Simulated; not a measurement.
# TiPd (Pm-3m): further runs

The runs below take TiPd through single point, equation of state, with r2SCAN.

Everything below comes from runs of the program. Logs are shortened: lines on timing, memory, paths and dates and some standing lists are left out, and cuts for length are marked.

## 1. The structure

It takes space group Pm-3m (No. 221, cubic). Conventional cell: a = 3.180 Å, b = 3.180 Å, c = 3.180 Å, α = 90.00°, β = 90.00°, γ = 90.00°. Around Pd (site symmetry m-3m) lie 8 Ti at 2.75 Å. Ti (site symmetry m-3m) has 8 Pd at 2.75 Å as nearest neighbours.

## 2. Single point, r2SCAN, 15.11 Å³/atom (volume scaled by 0.94)

input.yaml

```yaml
crystal:
  lattice:
    - [3.1150838257, 0.0, 0.0]
    - [0.0, 3.1150838257, 0.0]
    - [0.0, 0.0, 3.1150838257]
  atoms:
    - { symbol: Pd, position: [0.0, 0.0, 0.0] }
    - { symbol: Ti, position: [0.5, 0.5, 0.5] }
hamiltonian:
  xc: r2scan
  pseudopotentials: { kind: paw }
kpoints:
  mp_grid: { grid: [8, 8, 8] }
scf:
  occupations: { method: fermi_dirac, width: 0.05 }
output:
  forces: true
  stress: true
  eigenvalues: true
```

Potentials or basis: built-in PAW.

Started as:

```
$ dft run input.yaml --threads 2 --pin off --max-ram 5632MiB --backend cpu --events-out ev --progress --plain --runs-dir out
```

The log of the run:

```text
Warning: RAYON_NUM_THREADS=2 ignored (pool sized by the plan → 2); use --threads N
Engine: dft, aarch64-unknown-linux-gnu
Pseudopotentials: kind: paw
Pseudopotential: Pd, paw, valence charge 18, recommended cutoff 500 eV (meta_gga), Pd.paw
Pseudopotential: Ti, paw, valence charge 12, recommended cutoff 500 eV (meta_gga), Ti.paw
Functional definition: r2SCAN
  parameter k0 = 0.174
  parameter k1 = 0.065
  parameter a1 = 4.9479
  exchange = r2scan_x(k0 = k0, k1 = k1, a1 = a1)
  correlation = r2scan_c
Crystal: 2 atoms, lattice volume = 30.228 Å³
Basis set: ecut = 500 eV, 751 PW (Γ), exchange–correlation on 96×96×96 points (64 copies of the dense FFT grid, shifted against one another)
Bands: 19, of which v1, the nominal top of the filled ones, is band 15 counted from 1 (14 counted from 0)
Symmetry: 48 space group operations
Space group: Pm-3m (ITA 221), of the structure as read, at distance tolerance 3.1e-5 Å
k-points: 35 of 512
Non-local potential: Pd, projectors of the file, l = 0: 2, l = 1: 2, l = 2: 2, l = 3: 1
Non-local potential: Ti, projectors of the file, l = 0: 3, l = 1: 2, l = 2: 3, l = 3: 1
PAW form: soft (Blöchl's): semilocal exchange-correlation on the pseudo side does not see the compensation charge
PAW frozen core: Pd, regenerated for the run's functional (the file was generated under x = pbe(κ = 0.804, μ = 0.2195149727645171), c = pbe(β = 0.06672455060314922))
PAW frozen core: Ti, regenerated for the run's functional (the file was generated under x = pbe(κ = 0.804, μ = 0.2195149727645171), c = pbe(β = 0.06672455060314922))
PAW one-centre angular grid: Pd, 590 points (default); XC on 160 Gauss nodes
PAW one-centre angular grid: Ti, 590 points (default); XC on 160 Gauss nodes
Initial density: superposition of atomic densities (neutral atoms: chi_scale 0, normalization atom), corrected by the library's trained network
Initial wavefunctions: pseudopotential atomic-orbital guess
Functional: x = r2scan, c = r2scan; τ floored in thin density (d = 2e-4 eV/Å³)
SCF iter   1: F=—  HF=-9491.027917 eV  |F-HF|=—  |Δ(HF+E_count)|=         —  Δρ=2.71e-2  dr2=3.40e-1  dr2_τ=3.36e-2  ethr=1.77e-3  ⟨swp⟩=5.3  Hψ=2714  notcnv=0
preconditioner: auto → none  [metal: Δε(μ)=0.034 eV  Ē_g=5.411 eV  σ=0.050 eV  W_gap=0.17  n_scr=6 (ndim 8)  ℏωp=25.3 eV  f_vac=0.000  D(μ)=2.70/eV (n_scr^D=26)  sad-step TF]
SCF iter   2: F=—  HF=-9491.021620 eV  |F-HF|=—  |Δ(HF+E_count)|=   6.30e-3  Δρ=1.23e-2  dr2=3.17e-2  dr2_τ=1.27e-2  ethr=1.13e-3  ⟨swp⟩=2.0  Hψ=1066  notcnv=0
SCF iter   3: F=—  HF=-9491.020483 eV  |F-HF|=—  |Δ(HF+E_count)|=   1.14e-3  Δρ=3.52e-3  dr2=1.94e-3  dr2_τ=2.22e-4  ethr=1.06e-4  ⟨swp⟩=2.0  Hψ=1032  notcnv=0
SCF iter   4: F=—  HF=-9491.021016 eV  |F-HF|=—  |Δ(HF+E_count)|=   5.33e-4  Δρ=2.46e-3  dr2=1.72e-3  dr2_τ=1.59e-4  ethr=6.47e-6  ⟨swp⟩=2.0  Hψ=1049  notcnv=0
SCF iter   5: F=—  HF=-9491.020956 eV  |F-HF|=—  |Δ(HF+E_count)|=   6.05e-5  Δρ=3.63e-4  dr2=9.79e-6  dr2_τ=3.12e-6  ethr=5.74e-6  ⟨swp⟩=2.5  Hψ=1050  notcnv=0
SCF iter   6: F=—  HF=-9491.020967 eV  |F-HF|=—  |Δ(HF+E_count)|=   1.15e-5  Δρ=3.11e-5  dr2=1.76e-7  dr2_τ=4.88e-8  ethr=3.26e-8  ⟨swp⟩=2.0  Hψ=1134  notcnv=0
SCF iter   7: F=-9491.020967 eV  HF=-9491.020967 eV  |F-HF|=1.82e-12  |Δ(HF+E_count)|=   5.81e-8  Δρ=4.82e-6  dr2=3.46e-9  dr2_τ=1.74e-10  ethr=3.33e-10  ⟨swp⟩=5.0  Hψ=2592  notcnv=0
SCF 1 converged in 7 iterations: F = -9491.020967 eV  dr2 = 3.46e-9
SCF converged after 7 iterations
Free energy (F): -9491.020967 eV
Harris-Foulkes:  -9491.020967 eV  (|F-HF|=1.82e-12)
Internal energy: -9490.995270 eV  (E = F + TS)
E sigma→0 (E₀):  -9491.008119 eV
Entropy (-TS):   -0.025697 eV (-12.849 meV/atom)
Fermi energy:    18.251581 eV
--- Per-component energies (eV) ---
  E_band       = -325.664811
  E_kinetic    = 789.425488
  E_local      = -2629.740041  (includes V_loc(G=0)·N_el)
  E_nonlocal   = 221.901232
  E_hartree    = 1080.471444
  E_xc         = -255.042478
  E_vxc        = -368.996506  (∫ρ·V_xc dr)
  E_paw        = -4827.553396  (= ΣΔE_a)
  E_vpaw       = -526.203598  (= ΣTr[D̂ρ^β])
  E_aug_tail   = 0.000210  (compensation charges beyond the density's cutoff)
  E_vtau       = 27.006174  (kinetic-family band-sum trace: ∫τ·v_τ [+ j·A + Jᵃ·Aᵃ] dr)
  E_ewald      = -3869.752185
  E_core_change = -0.705544  (= ΣΔE_core)
  E_smearing   = -0.025697  (= −TS)
  E_closure    = 0.000000  (closes the sum)
  Σ components = -9491.020967   (vs F -9491.020967, Δ=0.00e0)
--- Forces (eV/Å), atoms counted from 1 ---
  atom   1  Pd    -0.00000000     0.00000000     0.00000000
  atom   2  Ti     0.00000000    -0.00000000    -0.00000000
  max |Σ_I F_I| component: 4.21e-30 eV/Å
--- Stress (GPa, compression-positive) ---
        7.116973       0.000000      -0.000000
        0.000000       7.116973       0.000000
        0.000000       0.000000       7.116973
  P = ⅓ Tr σ = 7.1170 GPa (71.170 kbar)
--- Band table (eV; the first three rows and the last of 35) ---
  k-point 0: bands = ["-69.5249", "-41.6549", "-34.3787", "-34.3787", "-34.3787", "-16.7411", "-16.7411", "-16.7411", "10.2285", "12.4389", "12.4389", "14.8663", "14.8663", "14.8663", "18.8245", "18.8245", "20.6458", "20.6458", "20.6458"]
  k-point 1: bands = ["-69.5243", "-41.6528", "-34.3868", "-34.3778", "-34.3778", "-16.7720", "-16.7398", "-16.7398", "10.5375", "12.5542", "12.6238", "14.8099", "14.8099", "14.9228", "18.6325", "18.8857", "20.2474", "20.2474", "20.5520"]
  k-point 2: bands = ["-69.5230", "-41.6477", "-34.4061", "-34.3756", "-34.3756", "-16.8460", "-16.7367", "-16.7367", "11.3791", "12.8643", "13.1230", "14.6790", "14.6790", "15.0668", "18.1378", "18.9184", "19.4882", "19.4882", "20.3188"]
  k-point 34: bands = ["-69.5140", "-41.6005", "-34.4282", "-34.4282", "-34.4282", "-16.9037", "-16.9037", "-16.9037", "13.3282", "13.3282", "13.3282", "16.1419", "16.1419", "16.3356", "16.3356", "16.3356", "20.9371", "20.9371", "25.9004"]
```

It took 1.8 s on 2 threads of Arm Neoverse V1, shared host; peak memory 0.36 GiB.

What came out:

```
Free energy            : -9491.0210 eV
Pressure               : 7.1 GPa
Band gap on the k mesh : none (metal or under the smearing width)
```

Caveat: the PAW data sets come from PBE, with cores solved anew for the run's functional, which leaves a small shift of forces and pressure.

## 3. Single point, r2SCAN, 15.44 Å³/atom (volume scaled by 0.96)

input.yaml, as its differences from that of step 2:

```diff
@@ -2,5 +2,5 @@
   lattice:
-    - [3.1150838257, 0.0, 0.0]
-    - [0.0, 3.1150838257, 0.0]
-    - [0.0, 0.0, 3.1150838257]
+    - [3.1370217585, 0.0, 0.0]
+    - [0.0, 3.1370217585, 0.0]
+    - [0.0, 0.0, 3.1370217585]
   atoms:
```

Potentials or basis: built-in PAW.

Started as:

```
$ dft run input.yaml --threads 2 --pin off --max-ram 5632MiB --backend cpu --events-out ev --progress --plain --runs-dir out
```

It took 1.7 s on 2 threads of Arm Neoverse V1, shared host; peak memory 0.37 GiB.

The run converged. Its results:

- Free energy: -9491.0415 eV
- Pressure: 3.2 GPa
- Band gap on the k mesh: none (metal or under the smearing width)

Caveat: the PAW data sets come from PBE, with cores solved anew for the run's functional, which leaves a small shift of forces and pressure.

## 4. Single point, r2SCAN, 15.76 Å³/atom (volume scaled by 0.98)

input.yaml, as its differences from that of step 3:

```diff
@@ -2,5 +2,5 @@
   lattice:
-    - [3.1370217585, 0.0, 0.0]
-    - [0.0, 3.1370217585, 0.0]
-    - [0.0, 0.0, 3.1370217585]
+    - [3.158657075, 0.0, 0.0]
+    - [0.0, 3.158657075, 0.0]
+    - [0.0, 0.0, 3.158657075]
   atoms:
@@ -19 +19,5 @@
   eigenvalues: true
+  write_density: true
+  write_potential: true
+  elf: true
+  volumetric_format: npy
```

Started as:

```
$ dft run input.yaml --threads 2 --pin off --max-ram 5632MiB --backend cpu --events-out ev --progress --plain --runs-dir out
```

Wall time 2.2 s (2 threads of Arm Neoverse V1, shared host); peak memory 0.37 GiB.

Results (log left out):

| Property | Result |
| --- | --- |
| Free energy | -9491.0469 eV |
| Pressure | -0.4 GPa |
| Band gap on the k mesh | none (metal or under the smearing width) |

Caveat: the PAW data sets come from PBE, with cores solved anew for the run's functional, which leaves a small shift of forces and pressure.

## 5. Single point, r2SCAN, 16.08 Å³/atom

input.yaml, as its differences from that of step 4:

```diff
@@ -2,5 +2,5 @@
   lattice:
-    - [3.158657075, 0.0, 0.0]
-    - [0.0, 3.158657075, 0.0]
-    - [0.0, 0.0, 3.158657075]
+    - [3.18, 0.0, 0.0]
+    - [0.0, 3.18, 0.0]
+    - [0.0, 0.0, 3.18]
   atoms:
@@ -19,5 +19 @@
   eigenvalues: true
-  write_density: true
-  write_potential: true
-  elf: true
-  volumetric_format: npy
```

Started as:

```
$ dft run input.yaml --threads 2 --pin off --max-ram 5632MiB --backend cpu --events-out ev --progress --plain --runs-dir out
```

Wall time 1.8 s (2 threads of Arm Neoverse V1, shared host); peak memory 0.37 GiB.

Results (log left out):

- Free energy: -9491.0390 eV
- Pressure: -3.5 GPa
- Band gap on the k mesh: none (metal or under the smearing width)

Caveat: the PAW data sets come from PBE, with cores solved anew for the run's functional, which leaves a small shift of forces and pressure.

## 6. Single point, r2SCAN, 16.40 Å³/atom (volume scaled by 1.02)

input.yaml, as its differences from that of step 5:

```diff
@@ -2,5 +2,5 @@
   lattice:
-    - [3.18, 0.0, 0.0]
-    - [0.0, 3.18, 0.0]
-    - [0.0, 0.0, 3.18]
+    - [3.2010602164, 0.0, 0.0]
+    - [0.0, 3.2010602164, 0.0]
+    - [0.0, 0.0, 3.2010602164]
   atoms:
```

Potentials or basis: built-in PAW.

Started as:

```
$ dft run input.yaml --threads 2 --pin off --max-ram 5632MiB --backend cpu --events-out ev --progress --plain --runs-dir out
```

Wall time 1.8 s (2 threads of Arm Neoverse V1, shared host); peak memory 0.37 GiB.

It converged, with:

| Quantity | Value |
| --- | --- |
| Free energy | -9491.0190 eV |
| Pressure | -6.3 GPa |
| Band gap on the k mesh | none (metal or under the smearing width) |

Caveat: the PAW data sets come from PBE, with cores solved anew for the run's functional, which leaves a small shift of forces and pressure.

## 7. Single point, r2SCAN, 16.72 Å³/atom (volume scaled by 1.04)

input.yaml, as its differences from that of step 6:

```diff
@@ -2,5 +2,5 @@
   lattice:
-    - [3.2010602164, 0.0, 0.0]
-    - [0.0, 3.2010602164, 0.0]
-    - [0.0, 0.0, 3.2010602164]
+    - [3.2218469041, 0.0, 0.0]
+    - [0.0, 3.2218469041, 0.0]
+    - [0.0, 0.0, 3.2218469041]
   atoms:
@@ -19 +19,5 @@
   eigenvalues: true
+  write_density: true
+  write_potential: true
+  elf: true
+  volumetric_format: npy
```

Started as:

```
$ dft run input.yaml --threads 2 --pin off --max-ram 5632MiB --backend cpu --events-out ev --progress --plain --runs-dir out
```

It took 2.2 s on 2 threads of Arm Neoverse V1, shared host; peak memory 0.37 GiB.

It converged, with:

- Free energy: -9490.9884 eV
- Pressure: -8.9 GPa
- Band gap on the k mesh: none (metal or under the smearing width)

Caveat: the PAW data sets come from PBE, with cores solved anew for the run's functional, which leaves a small shift of forces and pressure.

## 8. Single point, r2SCAN, 17.04 Å³/atom (volume scaled by 1.06)

input.yaml

```yaml
crystal:
  lattice:
    - [3.2423687753, 0.0, 0.0]
    - [0.0, 3.2423687753, 0.0]
    - [0.0, 0.0, 3.2423687753]
  atoms:
    - { symbol: Pd, position: [0.0, 0.0, 0.0] }
    - { symbol: Ti, position: [0.5, 0.5, 0.5] }
hamiltonian:
  xc: r2scan
  pseudopotentials: { kind: paw }
kpoints:
  mp_grid: { grid: [8, 8, 8] }
scf:
  occupations: { method: fermi_dirac, width: 0.05 }
output:
  forces: true
  stress: true
  eigenvalues: true
```

Started as:

```
$ dft run input.yaml --threads 2 --pin off --max-ram 5632MiB --backend cpu --events-out ev --progress --plain --runs-dir out
```

Wall time 1.8 s (2 threads of Arm Neoverse V1, shared host); peak memory 0.37 GiB.

The run converged. Its results:

```yaml
Free_energy: -9490.9483 eV
Pressure: -11.1 GPa
Band_gap_on_the_k_mesh: none (metal or under the smearing width)
```

Caveat: the PAW data sets come from PBE, with cores solved anew for the run's functional, which leaves a small shift of forces and pressure.

## 9. Equation of state, r2SCAN

Potentials or basis: built-in PAW.

This step only gathers the single runs of the series.

Results:

```yaml
Equilibrium_volume: 15.72 Å³/atom
Bulk_modulus: 165 GPa
Pressure_derivative_of_the_bulk_modulus: 4.6
```

Energy against volume, from the lowest point:
| volume (Å³/atom) | energy (meV/atom) |
| --- | --- |
| 15.114 | 12.96 |
| 15.436 | 2.70 |
| 15.757 | 0.00 |
| 16.079 | 3.95 |
| 16.400 | 13.92 |
| 16.722 | 29.23 |
| 17.043 | 49.29 |

Caveat: the PAW data sets were made with another functional, which shifts forces and pressure a little.
